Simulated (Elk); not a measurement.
Changing the Hamiltonian for RbCl

```xyz
2
Lattice="0.0000 3.3087 3.3087 3.3087 0.0000 3.3087 3.3087 3.3087 0.0000" Properties=species:S:1:pos:R:3 pbc="T T T"
Rb    0.0000    0.0000    0.0000
Cl    3.3087    3.3087    3.3087
```

Atoms are numbered in the order listed.

Structure from Materials Project entry mp-23295 (possibly hypothetical), not relaxed further.

These are results of DFT, PBE, all-electron APW+lo, Dirac cores, scalar-relativistic bands (Elk 11.2.3 with local patches), not measurements.

The runs use a Γ-centred 6×6×6 k mesh, Fermi–Dirac smearing of 0.0136 eV, R·Kmax = 8 on the mean sphere radius, lmax = 10, no spin polarisation; local orbitals for empty d or f shells were added to the species files; no run of a second program bears this one out, and levels, gaps and moments can depend on Elk's basis and start.

Sphere radii are held at Rb 2.60, Cl 2.20 bohr in all runs.

```
                                              run  gap on the k mesh (eV)  sphere charge Rb1 (e)  sphere charge Cl2 (e)
                                       base (PBE)                    4.97                 35.403                 15.683
                        TB-mBJ exchange potential                    7.98                 35.494                 15.893
TB-mBJ exchange potential and spin-orbit coupling                    7.93                 35.493                 15.892
                           spin-orbit coupling on                    4.93                 35.402                 15.683
```

TB-mBJ is a potential without an energy functional, made for band gaps.

Run times: 4 timed runs behind this (inputs of 2 atoms) took 56 s to 1.9 min of wall time each, on one thread of Arm Neoverse N1 or Arm Neoverse V1. Launch command: `OMP_NUM_THREADS=1 elk`. The hosts were shared with other jobs, which can slow a run.
